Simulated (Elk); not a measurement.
Crystal: Co.

```xyz
2
Lattice="2.4720 0.0000 0.0000 -1.2360 2.1408 0.0000 0.0000 0.0000 4.0211" Properties=species:S:1:pos:R:3 pbc="T T T"
Co    1.2360    0.7136    3.0159
Co    0.0000    1.4272    1.0053
```

Base run:

* Program: Elk 11.2.3 (patched build)
* Functional: PBE
* Potentials or basis: APW+lo
* rgkmax: 8
* k mesh: 12 × 12 × 7
* Occupations: fermi-dirac, width 0.05 eV
* Spin: collinear spin, ferromagnetic start
* Seed fields in the spheres: [2.0, 2.0] a.u.

Its results: net moment 3.20 μB per cell; site moments Co +1.67 μB.

Task: The run is repeated on the same cell with these changes: functional from PBE to LDA. What comes out?

Result: Net moment 3.08 μB per cell; site moments Co +1.59 μB.

Caveats: no other magnetic states were tried; some core charge leaks from the spheres.

Time and hardware: of two timed runs behind this (inputs of 2 atoms), the shorter took 6.2 min of wall time and the longer 7 min, on 2 threads of Arm Neoverse V1. The hosts were shared with other jobs, which can slow a run.
